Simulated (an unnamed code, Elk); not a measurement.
# ScS: Kohn–Sham core eigenvalues

```
CELL_PARAMETERS angstrom
0.00000 2.60879 2.60879
2.60879 0.00000 2.60879
2.60879 2.60879 0.00000
ATOMIC_POSITIONS crystal
Sc 0.50000 0.50000 0.50000
S 0.00000 0.00000 0.00000
```

Atom numbers follow the list: Sc1, S2.

Structure from Materials Project entry mp-1476 (possibly hypothetical), not relaxed further.

Spin polarisation is left out, and whether a magnetic state lies lower isn't shown here.

All numbers below come from Elk 11.2.3 with local patches, DFT, PBE, all-electron APW+lo, Dirac cores, scalar-relativistic bands.

Numerical set-up: a Γ-centred 10×10×10 k mesh, Fermi–Dirac smearing of 0.0272 eV, R·Kmax = 8 on the mean sphere radius, lmax = 10, no spin polarisation; Elk's stock basis has no local orbital for empty d or f shells, so empty levels can lie too high; the unnamed code's LAPW agrees with Elk's plain run of this crystal in finding no gap (where the two part, Elk's levels and gaps are left out).

Levels are Kohn–Sham eigenvalues in eV below the Fermi level. Cores are solved by the Dirac equation on point nuclei, without Breit or QED terms; the bands are scalar-relativistic. These are initial-state values: measured binding energies are usually larger (except deep s levels of the heaviest atoms), while splittings and shifts carry over better.

Sc1 (sphere radius 2.37 bohr, 19.15 e inside): 1s 4392.0, 2s 469.61, 2p1/2 386.64, 2p3/2 382.00
S2 (sphere radius 2.17 bohr, 14.57 e inside): 1s 2400.9, 2s 207.10, 2p1/2 152.71, 2p3/2 151.45

**Question.** What are the spin–orbit splittings of the core shells of S2?

**Answer.** 2p 1.3 eV.

Shifts from these values (positive: deeper below the Fermi level) under changes of the run:

| change | Sc1 1s (eV) | Sc1 2p3/2 (eV) | S2 1s (eV) | S2 2p3/2 (eV) |
| --- | --- | --- | --- | --- |
| volume scaled by 0.96 | -0.17 | -0.16 | -0.01 | +0.01 |
| volume scaled by 0.98 | -0.08 | -0.08 | -0.01 | +0.01 |
| volume scaled by 1.04 | +0.15 | +0.15 | +0.01 | -0.01 |
| functional AM05 | ? | -0.50 | ? | -0.18 |

**Question.** Fill in "S2 1s (eV)" for the row "functional AM05".

**Answer.** -7.92.

**Question.** Give the missing entry: row "functional AM05", column "Sc1 1s (eV)".

**Answer.** -11.16.

Wall-clock times with 2 atoms in the input: unnamed code, 10 s, on one thread of Arm Neoverse N1 (where recorded). The times give a sense of scale. Some hosts were shared, and the unnamed code was a development build.
